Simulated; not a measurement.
Debugging a reaction energy of BaSnF6 from BaF2 and SnF4 (unnamed code's Python interface).

Script `reaction_basnf6.py`:
```python
"""Reaction energy of BaSnF6 from BaF2 and SnF4, at the given cells."""

from collections import Counter

import dft as az
import numpy as np
from pymatgen.analysis.reaction_calculator import ComputedReaction
from pymatgen.entries.computed_entries import ComputedEntry

FUNCTIONAL = "lda"
K_SPACING = 0.36
OCCUPATIONS = "fixed"
N_EMPTY = -2

PHASES = {
    "BaSnF6 R-3": (
        [(3.70128647, 2.13693874, 2.46873732), (-3.70128647, 2.13693874, 2.46873732), (0.0, -4.27387748, 2.46873732)],
        [
            ("Ba", (0.0, 0.0, 0.0)),
            ("Sn", (0.5, 0.5, 0.5)),
            ("F", (0.27023798, 0.16388079, 0.56937845)),
            ("F", (0.56937845, 0.27023798, 0.16388079)),
            ("F", (0.83611921, 0.43062155, 0.72976202)),
            ("F", (0.43062155, 0.72976202, 0.83611921)),
            ("F", (0.72976202, 0.83611921, 0.43062155)),
            ("F", (0.16388079, 0.56937845, 0.27023798)),
        ],
    ),
    "BaF2 Fm-3m": (
        [(0.0, 3.10005, 3.10005), (3.10005, 0.0, 3.10005), (3.10005, 3.10005, 0.0)],
        [
            ("Ba", (0.0, 0.0, 0.0)),
            ("F", (0.25, 0.25, 0.25)),
            ("F", (0.75, 0.75, 0.75)),
        ],
    ),
    "SnF4 I4/mmm": (
        [(-2.025, 2.025, 3.965), (2.025, -2.025, 3.965), (2.025, 2.025, -3.965)],
        [
            ("Sn", (0.0, 0.0, 0.0)),
            ("F", (0.237, 0.237, 0.0)),
            ("F", (0.763, 0.763, 0.0)),
            ("F", (0.5, 0.0, 0.5)),
            ("F", (0.0, 0.5, 0.5)),
        ],
    ),
}


def build(vectors, sites):
    crystal = az.Crystal(lattice=az.Lattice.of(vectors))
    for symbol, position in sites:
        crystal = crystal.atom(symbol, position)
    return crystal


def solve(name, crystal):
    calc = (
        crystal.calculation()
        .functional(FUNCTIONAL)
        .basis(17 * az.Ha)
        .kpoints(spacing=K_SPACING)
        .occupations(OCCUPATIONS)
        .scf(extra_bands=N_EMPTY)
        .stress()
    )
    return calc.run()


def counts(outcome):
    return Counter(site.symbol for site in outcome.lattice.sites)


def volume_per_atom(outcome):
    return abs(np.linalg.det(outcome.lattice.cell_ang)) / len(outcome.lattice.sites)

phases = {name: build(*cell) for name, cell in PHASES.items()}

done = {name: solve(name, crystal) for name, crystal in phases.items()}

entry = {name: ComputedEntry(dict(counts(o)), o.report["energy_sigma0_ev"]) for name, o in done.items()}
reaction = ComputedReaction([entry["BaF2 Fm-3m"], entry["SnF4 I4/mmm"]], [entry["BaSnF6 R-3"]])
reaction.normalize_to(entry["BaSnF6 R-3"].composition.reduced_composition)
print(reaction)
print("energy per formula unit of the product:", round(reaction.calculated_reaction_energy, 4), "eV")
for name, o in done.items():
    print(f"  {name:18s} {volume_per_atom(o):7.3f} A^3/atom")
```

```console
$ python reaction_basnf6.py
Traceback (most recent call last):
  File "reaction_basnf6.py", line 79, in <module>
    done = {name: solve(name, crystal) for name, crystal in phases.items()}
                  ~~~~~^^^^^^^^^^^^^^^
  File "reaction_basnf6.py", line 67, in solve
    return calc.run()
           ~~~~~~~~^^
  ...
dft.RefusalError: YAML parse error: error: line 23 column 18: invalid u64
  --> <input>:23:18
   |
21 |   xc: lda
22 | scf:
23 |   n_extra_bands: -2
   |                  ^ invalid u64
24 |   occupations:
25 |     method: fixed
   |
```
(Library frames cut from the traceback.)

Find the fault and give the corrected script.

The fault: a negative count of extra bands. The change:

`reaction_basnf6.py`
```python
"""Reaction energy of BaSnF6 from BaF2 and SnF4, at the given cells."""

from collections import Counter

import dft as az
import numpy as np
from pymatgen.analysis.reaction_calculator import ComputedReaction
from pymatgen.entries.computed_entries import ComputedEntry

FUNCTIONAL = "lda"
K_SPACING = 0.36
OCCUPATIONS = "fixed"

PHASES = {
    "BaSnF6 R-3": (
        [(3.70128647, 2.13693874, 2.46873732), (-3.70128647, 2.13693874, 2.46873732), (0.0, -4.27387748, 2.46873732)],
        [
            ("Ba", (0.0, 0.0, 0.0)),
            ("Sn", (0.5, 0.5, 0.5)),
            ("F", (0.27023798, 0.16388079, 0.56937845)),
            ("F", (0.56937845, 0.27023798, 0.16388079)),
            ("F", (0.83611921, 0.43062155, 0.72976202)),
            ("F", (0.43062155, 0.72976202, 0.83611921)),
            ("F", (0.72976202, 0.83611921, 0.43062155)),
            ("F", (0.16388079, 0.56937845, 0.27023798)),
        ],
    ),
    "BaF2 Fm-3m": (
        [(0.0, 3.10005, 3.10005), (3.10005, 0.0, 3.10005), (3.10005, 3.10005, 0.0)],
        [
            ("Ba", (0.0, 0.0, 0.0)),
            ("F", (0.25, 0.25, 0.25)),
            ("F", (0.75, 0.75, 0.75)),
        ],
    ),
    "SnF4 I4/mmm": (
        [(-2.025, 2.025, 3.965), (2.025, -2.025, 3.965), (2.025, 2.025, -3.965)],
        [
            ("Sn", (0.0, 0.0, 0.0)),
            ("F", (0.237, 0.237, 0.0)),
            ("F", (0.763, 0.763, 0.0)),
            ("F", (0.5, 0.0, 0.5)),
            ("F", (0.0, 0.5, 0.5)),
        ],
    ),
}


def build(vectors, sites):
    crystal = az.Crystal(lattice=az.Lattice.of(vectors))
    for symbol, position in sites:
        crystal = crystal.atom(symbol, position)
    return crystal


def solve(name, crystal):
    calc = (
        crystal.calculation()
        .functional(FUNCTIONAL)
        .basis(17 * az.Ha)
        .kpoints(spacing=K_SPACING)
        .occupations(OCCUPATIONS)
        .stress()
    )
    return calc.run()


def counts(outcome):
    return Counter(site.symbol for site in outcome.lattice.sites)


def volume_per_atom(outcome):
    return abs(np.linalg.det(outcome.lattice.cell_ang)) / len(outcome.lattice.sites)

phases = {name: build(*cell) for name, cell in PHASES.items()}

done = {name: solve(name, crystal) for name, crystal in phases.items()}

entry = {name: ComputedEntry(dict(counts(o)), o.report["energy_sigma0_ev"]) for name, o in done.items()}
reaction = ComputedReaction([entry["BaF2 Fm-3m"], entry["SnF4 I4/mmm"]], [entry["BaSnF6 R-3"]])
reaction.normalize_to(entry["BaSnF6 R-3"].composition.reduced_composition)
print(reaction)
print("energy per formula unit of the product:", round(reaction.calculated_reaction_energy, 4), "eV")
for name, o in done.items():
    print(f"  {name:18s} {volume_per_atom(o):7.3f} A^3/atom")
```

With that change:

```console
$ python reaction_basnf6.py
BaF2 + SnF4 -> BaSnF6
energy per formula unit of the product: -1.2042 eV
  BaSnF6 R-3          14.645 A^3/atom
  BaF2 Fm-3m          19.862 A^3/atom
  SnF4 I4/mmm         13.007 A^3/atom
```

Reading the output:
- The cells come from databases of deposited and of computed structures, and not all need be stable phases.
- The reactants and the product are the structures named, not necessarily the lowest of each compound, so sign and change of volume hang on that choice. A semilocal functional's error on such energies is often 0.05 to 0.1 eV an atom, and 0.1 to 0.3 eV against gases such as O2 or F2.
- Finished in 9.4 s on 1 thread of Arm Neoverse V2, with other jobs on the host, peak memory 0.58 GiB.

(Lines on the test bed's own set-up are left out of the output.)
